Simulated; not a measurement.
# What a change of settings does to a run on LuAu

The cell is the one relaxed in the Materials Project (mp-11249), not relaxed further here; entries there can be hypothetical.

First run: DFT, PBEsol, PAW with the program's default frozen-core files, scalar-relativistic.

Command: `dft run input.yaml --threads 1 --pin off --max-ram 2048MiB --backend cpu --events-out ev --progress --plain --runs-dir out` The run took 13 s on 1 thread of Arm Neoverse V1, with other jobs on the host, peak memory 0.45 GiB.

```yaml
crystal:
  lattice:
    - [3.49664842, 0.0, 0.0]
    - [0.0, 3.49664842, 0.0]
    - [0.0, 0.0, 3.49664842]
  atoms:
    - { symbol: Lu, position: [0.5, 0.5, 0.5] }
    - { symbol: Au, position: [0.0, 0.0, 0.0] }
kpoints:
  mp_grid: { grid: [12, 12, 12] }
  band_path:
    path:
      - [0.0, 0.0, 0.0]
      - [0.0, 0.5, 0.0]
      - [0.5, 0.5, 0.0]
      - [0.0, 0.0, 0.0]
      - [0.5, 0.5, 0.5]
      - [0.0, 0.5, 0.0]
      - [0.5, 0.5, 0.5]
      - [0.5, 0.5, 0.0]
    npoints: 5
scf:
  occupations: { method: fermi_dirac, width: 0.05 }
hamiltonian:
  xc: pbesol
  pseudopotentials: { kind: paw }
output:
  forces: true
  stress: true
  eigenvalues: true
  efg: { contact_densities: true }
  write_density: true
  write_potential: true
  elf: true
  volumetric_format: npy
```

Result: converged; pressure -1.86 GPa; no gap on the k mesh; 7 SCF iterations.

No spin–orbit coupling, which matters for the heavy atoms here.

The input is then changed:

```diff
@@ -22,4 +22,6 @@
 scf:
   occupations: { method: fermi_dirac, width: 0.05 }
+  eigensolver: { kind: davidson }
+  mixing: { algorithm: anderson, beta: 0.9, ndim: 2 }
 hamiltonian:
   xc: pbesol
@@ -30,7 +32,5 @@
   eigenvalues: true
   efg: { contact_densities: true }
-  write_density: true
-  write_potential: true
-  elf: true
-  volumetric_format: npy
+basis:
+  ecutwfc: "14.7 Ry"
```

Question: What does the second run give?

Answer: It converged; energy at zero smearing +8724.1 meV/atom from the first run; pressure 2.53 GPa; no gap on the k mesh; 9 SCF iterations.
